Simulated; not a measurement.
Crystal: LaN.

```
La N
1.0
     4.45848    0.00000    0.00000
     0.00000    4.45848    0.00000
     0.00000    0.00000    3.75611
La N
2 2
Direct
  0.00000 0.50000 0.73851
  0.50000 0.00000 0.26149
  0.00000 0.00000 0.00000
  0.50000 0.50000 0.00000
```

The cell comes from a database or a generator and needn't be the stable form of this composition.

Base run:

| Property | Result |
| --- | --- |
| Program | unnamed code |
| Functional | PBE |
| Potentials or basis | all-electron LAPW, scalar-relativistic |
| Cutoff | 232 eV (chosen from the basis error) |
| Basis error allowed | 0.002 eV/atom |
| k mesh | 6 × 6 × 7 |
| Occupations | fermi-dirac, width 0.05 eV |
| Spin | no spin polarisation |

Its results: band gap on the k mesh 1.69 eV, indirect (least direct gap 1.96 eV); pressure 0.0 GPa; largest force 0.020 eV/Å.

Task: The run is repeated on the same cell with these changes: functional from PBE to LDA. What comes out?

Result: Band gap on the k mesh 1.62 eV, indirect (least direct gap 1.89 eV); pressure -6.6 GPa; largest force 0.240 eV/Å.

LDA binds more tightly than PBE, so the same cell stands under less pressure.

Caveats: spin-orbit coupling is left out, which moves the levels of the heavy elements.

Wall times with 4 atoms in the input: LDA band structure, 11 s; PBE band structure, 12 s. They ran on 4 threads of AMD EPYC 7B13 (Zen 3). Launch command: `dft run input.yaml --threads 4 --pin off --max-ram 12288MiB --backend cpu --events-out ev --progress --plain --runs-dir out`. Each time covers all that its run computed. The hosts were shared with other jobs. The program was a development build.
